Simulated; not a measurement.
The system is LaSb.

```
La Sb
1.0
     0.00000    3.24500    3.24500
     3.24500    0.00000    3.24500
     3.24500    3.24500    0.00000
La Sb
1 1
Cartesian
  0.0000 0.0000 0.0000
  3.2450 3.2450 3.2450
```

* Program: an electronic-structure code
* Task: relaxation of cell and atoms
* Functional: r2SCAN
* Potentials or basis: built-in PAW
* Cutoff: 500 eV (not typed: the program's choice for these potentials)
* k mesh: 7 × 7 × 7
* Occupations: fermi-dirac, width 0.05 eV
* Spin: no spin polarisation
* Hubbard terms: La f U = 4 eV

At the start: volume 34.17 Å³/atom.

Question: Where does the relaxation end?

Answer: It ends after 5 steps and the volume is 35.52 Å³/atom (+3.9 %); space group Fm-3m (No. 225, to 0.05 Å).

The path:
```tsv
step	energy change (eV)	largest force (eV/Å)	volume (Å³)
1	0.0000	0.0000	68.34
2	-0.0078	0.0000	73.15
3	-0.0183	0.0000	71.15
4	-0.0183	0.0000	71.04
5	-0.0186	0.0000	71.04
```

Final structure:
```
CELL_PARAMETERS angstrom
0.00000 3.28713 3.28713
3.28713 0.00000 3.28713
3.28713 3.28713 0.00000
ATOMIC_POSITIONS crystal
La 0.00000 0.00000 0.00000
Sb 0.50000 0.50000 0.50000
```

Caveat: the magnetic or orbital state may not be the lowest; the plane-wave basis is chosen anew once the cell has moved, so the energies of steps on either side of that aren't comparable; U without spin polarisation on a metal has little footing; the PAW data sets come from PBE, with cores solved anew for the run's functional, which leaves a small shift of forces and pressure; the U is typed as a test and isn't derived for this compound.

Run time: the r2SCAN+U cell relaxation behind this (2 atoms in its input) took 17 s (wall time) on 2 threads of Arm Neoverse V1, with a peak memory of 0.6 GiB. Launch command: `dft run input.yaml --threads 2 --pin off --max-ram 5632MiB --backend cpu --events-out ev --progress --plain --runs-dir out`. The host was shared, and the program was a development build.
